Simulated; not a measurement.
Write a Python script for the DFT code, driven from Python that makes a single point from an input typed as a dict of RbAlF₄, space group P4/mmm. Level of theory: PBE, PAW, the default cutoff (420 eV here), 5×5×3 k-points, fixed occupations.

```xyz
6
Lattice="3.6586 0.0000 0.0000 0.0000 3.6586 0.0000 0.0000 0.0000 6.3061" Properties=species:S:1:pos:R:3 pbc="T T T"
Rb    1.8293    1.8293    3.1530
Al    0.0000    0.0000    0.0000
F     1.8293    0.0000    0.0000
F     0.0000    1.8293    0.0000
F     0.0000    0.0000    1.7468
F     0.0000    0.0000    4.5593
```

`deck.py`:
```python
from collections import Counter

import dft
import numpy as np


def main() -> None:
    config = {
        "crystal": {
            "lattice": [[3.6586, 0.0, 0.0], [0.0, 3.6586, 0.0], [0.0, 0.0, 6.3061]],
            "atoms": [
                {"symbol": "Rb", "position": [0.5, 0.5, 0.5]},
                {"symbol": "Al", "position": [0.0, 0.0, 0.0]},
                {"symbol": "F", "position": [0.5, 0.0, 0.0]},
                {"symbol": "F", "position": [0.0, 0.5, 0.0]},
                {"symbol": "F", "position": [0.0, 0.0, 0.277]},
                {"symbol": "F", "position": [0.0, 0.0, 0.723]},
            ],
        },
        "kpoints": {"mp_grid": {"kspacing": 0.4}},
        "hamiltonian": {"xc": "pbe"},
        "scf": {"occupations": {"method": "fixed"}},
        "output": {"forces": True, "stress": True, "eigenvalues": True},
    }

    res = dft.Session.from_dict(config).plan(threads=1).execute()
    r = res.report

    energy = r["free_energy_ev"]
    print("RbAlF4: {:.6f} eV = {:.6f} Ry = {:.6f} Ha".format(energy, energy / 13.605693, energy / 27.211386))
    print("Fermi level {:.4f} eV, {} k-points, {} symmetry operations".format(r["fermi_energy_ev"], r["n_kpoints"], r["n_symmetry_ops"]))

    edges = r.get("band_edges_ev")
    if edges:
        print(f"band edges on the mesh: {edges[0]:.3f} and {edges[1]:.3f} eV, gap {edges[1] - edges[0]:.3f} eV")
    else:
        print("no band edges reported (a metal, or a gap too narrow for this smearing); Fermi level", round(r["fermi_energy_ev"], 3), "eV")

    forces = np.array(r["forces_ev_ang"])
    norms = np.linalg.norm(forces, axis=1)
    print("largest force {:.4f} eV/A on atom {}".format(norms.max(), norms.argmax()))
    print(np.array2string(forces, precision=4, suppress_small=True))

    stress = np.array(r["stress_gpa"])
    print(f"pressure {np.trace(stress) / 3:.3f} GPa")
    print(np.round(stress, 3) + 0.0)

    told = Counter((n["data"]["severity"], n["data"]["kind"]) for n in res.notices if n["event"] == "notice")
    for (severity, kind), count in sorted(told.items()):
        print(f"{severity:8s} {kind} x{count}")


if __name__ == "__main__":
    main()
```

```console
$ python deck.py
DeckWarning: basis.ecutwfc = 420 eV, auto-derived from the records' recommended cutoffs: set by Rb (normal level)
RbAlF4: -7047.165545 eV = -517.957119 Ry = -258.978559 Ha
Fermi level 1.9121 eV, 12 k-points, 16 symmetry operations
band edges on the mesh: 1.912 and 9.124 eV, gap 7.212 eV
largest force 0.6878 eV/A on atom 4
[[-0.      0.      0.    ]
 [-0.     -0.      0.    ]
 [-0.     -0.      0.    ]
 [ 0.      0.      0.    ]
 [ 0.      0.      0.6878]
 [ 0.      0.     -0.6878]]
pressure 4.517 GPa
[[3.975 0.    0.   ]
 [0.    3.975 0.   ]
 [0.    0.    5.6  ]]
audit    band_cg_iterations x1
audit    loop_bands_changed x1
audit    preconditioner_resolved x1
```
(Warnings from the package without file and line, repeats left out.)

What to keep in mind:
- Absolute energies stand on the zero of these potentials, so only differences at equal settings mean something. A total without «per atom» is that of the cell as typed.
- Along an axis with an odd division the mesh misses the point at one half; a gap read on a finite mesh is an upper bound on this functional's gap.
- Semilocal gaps usually lie well under measured ones.
- With fixed filling the reported Fermi level is the top filled level among the k-points of the SCF.
- An absolute Fermi energy rests on an arbitrary zero of the periodic potential and has no direct meaning.
- Pressure is positive in compression.
- The structure is a deposited one; some such entries were measured under pressure or heat, so a shift against it needn't be the functional's error alone.
- Gaps and levels are Kohn-Sham values on a finite set of k-points, without spin-orbit coupling.
- Run time: 1.6 s on 1 thread of Intel(R) Xeon(R) 6975P-C (Granite Rapids) (shared host), peak memory 0.39 GiB.

(Lines on the test bed's own set-up are left out of the output.)
